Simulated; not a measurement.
**TiFe (Pm-3m): equation of state**

An exercise on one series of results from a longer session: the logs are not shown, and one member is left open.

Program: an electronic-structure code. Level of theory: DFT PBE, scalar-relativistic, plane waves, PAW. These are calculated values, not measurements.

3 further runs of the same task are left out: 1 for a known fault of the program, 2 that didn't finish.

### Starting point

It takes space group Pm-3m (No. 221, cubic). Conventional cell: a = 2.954 Å, b = 2.954 Å, c = 2.954 Å, α = 90.00°, β = 90.00°, γ = 90.00°. Around Ti (site symmetry m-3m) lie 8 Fe at 2.56 Å. Around Fe (site symmetry m-3m) lie 8 Ti at 2.56 Å.

Coordinates:

```
CELL_PARAMETERS angstrom
2.95433 0.00000 0.00000
0.00000 2.95433 0.00000
0.00000 0.00000 2.95433
ATOMIC_POSITIONS crystal
Ti 0.50000 0.50000 0.50000
Fe 0.00000 0.00000 0.00000
```

This cell comes from an earlier session at PBE: 12.893 Å³/atom at 0.01 GPa, on a 12×12×12 mesh.

Volume factors to run: 0.980, 1.020, 0.960, 1.040, 1.070, 1.100, 0.945.

The first run:

File input.yaml:

```yaml
crystal:
  lattice:
    - [2.9344971869, 0.0, 0.0]
    - [0.0, 2.9344971869, 0.0]
    - [0.0, 0.0, 2.9344971869]
  atoms:
    - { symbol: Ti, position: [0.5, 0.5, 0.5] }
    - { symbol: Fe, position: [0.0, 0.0, 0.0], spin: 0.05 }
basis:
  ecutwfc: 420
  ecutrho_ratio: 4
kpoints:
  mp_grid: { grid: [12, 12, 12] }
hamiltonian:
  xc: pbe
scf:
  occupations: { method: gaussian, width: 0.05 }
output:
  forces: true
  stress: true
  eigenvalues: true
  populations: true
magnetization:
  spin_polarized: true
```

Launch:

```bash
$ dft run input.yaml --threads 4 --pin off --max-ram 7168MiB --backend cpu --events-out ev --progress --plain --runs-dir out
```

Steps of the session up to this table: At 0.980 of the relaxed volume; Scaling the volume by 1.020; At 0.960 of the relaxed volume; Volume × 1.040; Volume × 1.070; At 1.100 of the relaxed volume; Scaling the volume by 0.945.

One table of the session follows, with a row left open; its other results are not shown here.

It belongs to the step «The fit». 

| volume (Å³/atom) | energy (meV/atom) | pressure (GPa) |
| --- | --- | --- |
| 12.184 | 26.04 | 12.30 |
| 12.377 | ? | ? |
| 12.635 | 3.25 | 4.09 |
| 12.893 | 0.00 | 0.01 |
| 13.151 | 3.01 | -3.67 |
| 13.408 | 11.64 | -7.00 |
| 13.795 | 33.97 | -11.38 |
| 14.182 | 66.12 | -15.13 |

**Question.** Estimate the row for volume (Å³/atom) = 12.377.

Worked estimate for «energy (meV/atom)». A straight line through the neighbours (12.184, 26.04) and (12.635, 3.25) gives 26.04 + (3.25 − 26.04) × (12.377 − 12.184) / (12.635 − 12.184) = 16.29; a parabola fitted to 3 rows on both sides gives 13.62.

As computed: energy (meV/atom): 13.43; pressure (GPa): 8.60. In «energy (meV/atom)» the line misses by +2.86 and the parabola by +0.19.

Caveats from the session: Warnings in the runs' records: seeded moment not kept.

Timing: 8 of the runs behind this (inputs of 2 atoms) took 2.3 to 7.5 s of wall time each (median 2.8 s), on 4 threads of Arm Neoverse V2. The hosts were shared, so the times are rough. The program was a development build.
